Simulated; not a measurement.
A plane-wave DFT run (scalar-relativistic PAW potentials unless the input names others): input and command.

```yaml
crystal:
  lattice:
    - [0.0, 2.700971138, 2.700971138]
    - [2.700971138, 0.0, 2.700971138]
    - [2.700971138, 2.700971138, 0.0]
  atoms:
    - { symbol: Si, position: [0.75, 0.75, 0.75] }
    - { symbol: Si, position: [0.5, 0.5, 0.5] }
basis:
  ecutwfc: 420
kpoints:
  mp_grid: { grid: [8, 8, 8] }
hamiltonian:
  xc: lda
scf:
  occupations: { method: gaussian, width: 0.02 }
  NELM: 60
  max_iter: 75
output:
  forces: true
  eigenvalues: true
  stress: true
```

```bash
dft run input.yaml --threads 4 --pin off --max-ram 8192MiB --backend cpu --events-out ev --progress --plain --runs-dir out
```

Q: Will this input run?

A: The program refuses it, because of a keyword of another program (scf.NELM: not typed → 60). Without that key it is accepted.

Abridged log:
```
Error: YAML parse error: error: line 17 column 3: unknown field `NELM`, expected one of max_iter, algorithm, n_extra_bands, self_checks, convergence, lower_state_search, omitted_lower_state_checks, lower_solution_reach, mixing, occupations, eigensolver, initial_density, exx
  --> <input>:17:3
   |
15 | scf:
16 |   occupations: { method: gaussian, width: 0.02 }
17 |   NELM: 60
   |   ^ unknown field `NELM`, expected one of max_iter, algorithm, n_extra_bands, self_checks, convergence, lower_state_search, omitted_lower_state_checks, lower_solution_reach, mixing, occupations, eigensolver, initial_density, exx
18 |   max_iter: 75
19 | output:
   |
```